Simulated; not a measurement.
## RbLuSe₂: frozen-core PAW against all-electron methods

```xyz
4
Lattice="2.0647 1.1921 7.8713 -2.0647 1.1921 7.8713 0.0000 -2.3841 7.8713" Properties=species:S:1:pos:R:3 pbc="T T T"
Rb    0.0000    0.0000    0.0000
Lu    0.0000    0.0000   11.8070
Se    0.0000    0.0000    5.4735
Se    0.0000    0.0000   18.1405
```

Atom numbers follow the list: Rb1, Lu2, Se3, Se4.

The conventional cell has a = 4.129 Å, b = 4.129 Å, c = 23.614 Å, α = 90.00°, β = 90.00°, γ = 120.00°. Around Rb (atom 1) lie 6 Se at 3.38 Å. Lu (atom 2) is surrounded by 6 Se at 2.84 Å. Around Se (atom 3) lie 3 Lu at 2.84 Å.

The cell is a measured one (Crystallography Open Database entry 4318778); the temperature and pressure of the measurement aren't taken into account, and nothing was relaxed.

Spin–orbit coupling is left out, though it moves levels of the heavy atoms by tenths of an eV or more.

All numbers are computed: DFT, PBE, PAW with the program's default frozen-core files, scalar-relativistic; DFT, PBE, all-electron PAW with datasets made for the crystal, scalar-relativistic; DFT, PBE, all-electron LAPW, scalar-relativistic.

For PAW: a Γ-centred 7×7×7 k mesh, Fermi–Dirac smearing of 0.03 eV, cutoff 420 eV, no spin polarisation. The crystal-made all-electron datasets (AE datasets) take a cutoff of 340 eV at this cell. LAPW targets a basis error of 1 meV/atom. The runs share mesh, smearing and spin set-up. Plane-wave (PAW) pressures include the program's estimate of the Pulay term.

Stress and pressure are positive in compression.

Spin–orbit coupling is left out, which moves gradients at and beside heavy atoms by some per cent and at worst by a factor of two.

Levels count from the top of the valence band.

| quantity | PAW | AE datasets | LAPW |
| --- | --- | --- | --- |
| pressure (GPa) | 1.26 | 1.27 | 1.27 |
| stress xx (GPa) | 1.21 | 1.21 | 1.21 |
| stress zz (GPa) | 1.37 | 1.38 | 1.38 |
| force on Se3, z (eV/Å) | -0.022 | -0.021 | -0.022 |
| band gap (eV) | 1.914 | 1.913 | 1.913 |
| highest filled level at Γ (eV) | 0.000 | 0.000 | 0.000 |
| lowest empty level at Γ (eV) | 2.684 | 2.684 | 2.684 |
| highest filled level at H2 (eV) | -1.393 | -1.392 | -1.392 |
| lowest empty level at H2 (eV) | 3.341 | 3.341 | 3.340 |
| field gradient Vzz at Rb1 (10²¹ V/m²) | ? | -5.61 | – |
| field gradient Vzz at Lu2 (10²¹ V/m²) | ? | ? | – |
| field gradient Vzz at Se3 (10²¹ V/m²) | -0.74 | -0.75 | – |

What belongs in the row "field gradient Vzz at Lu2 (10²¹ V/m²)", column "AE datasets"?

2.53.

What belongs in the row "field gradient Vzz at Rb1 (10²¹ V/m²)", column "PAW"?

-5.70.

What belongs in the row "field gradient Vzz at Lu2 (10²¹ V/m²)", column "PAW"?

2.43.

Run times: 3 timed runs behind this (inputs of 4 atoms) took 39 to 91 s of wall time each, on one thread (processor not recorded). The program was a development build.
